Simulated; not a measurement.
Zone-centre phonons of SnAs at 10 GPa: input and output

The calculation used DFT PBEsol, scalar-relativistic, plane waves, PAW.

Launched with:
```bash
dft run input.yaml --threads 1 --pin off --max-ram 3072MiB --backend cpu --events-out ev --progress --plain --runs-dir out
```

Input (bare energies are in eV):
```yaml
crystal:
  lattice:
    - [0.0, 2.7573660446, 2.7573660446]
    - [2.7573660446, 0.0, 2.7573660446]
    - [2.7573660446, 2.7573660446, 0.0]
  atoms:
    - { symbol: Sn, position: [0.0, 0.0, 0.0] }
    - { symbol: As, position: [0.5, 0.5, 0.5] }
basis:
  ecutwfc: 420
kpoints:
  mp_grid: { grid: [14, 14, 14] }
hamiltonian:
  xc: pbesol
scf:
  occupations: { method: fermi_dirac, width: 0.15 }
output:
  eigenvalues: true
phonons:
  method: dfpt
  eigenvectors: true
```

Results section of the output:
```
--- Phonons (Γ-DFPT): 2 representative perturbations + reference, on 244 of 2744 k-points (Σ response iterations 6) ---
  k mesh reduced under 8 symmetry operations, with k and −k counted as one. Each operation leaves every solved perturbation unchanged. A smaller set is not used because it would not reduce the number of displacements ...
  ASR residual: 7.027e-5 → 0.000e0 eV/Å²; symmetrization residual: 7.237e-6 eV/Å²
  ASR residual per site (eV/Å²): 4.25e-5 7.03e-5
  Γ frequencies (cm⁻¹): 0.00 0.00 0.00 142.46 142.46 142.46
  non-analytic LO–TO correction: not included (Born effective charges unavailable; polar crystals: no LO–TO splitting at Γ)
```

It took 49 s on 1 thread of Arm Neoverse V2, on a shared host, peak memory 0.85 GiB.

In a metal, frequencies and elastic constants depend on the k mesh and the smearing, soft modes and shear constants most. Other phases may be more stable at this pressure.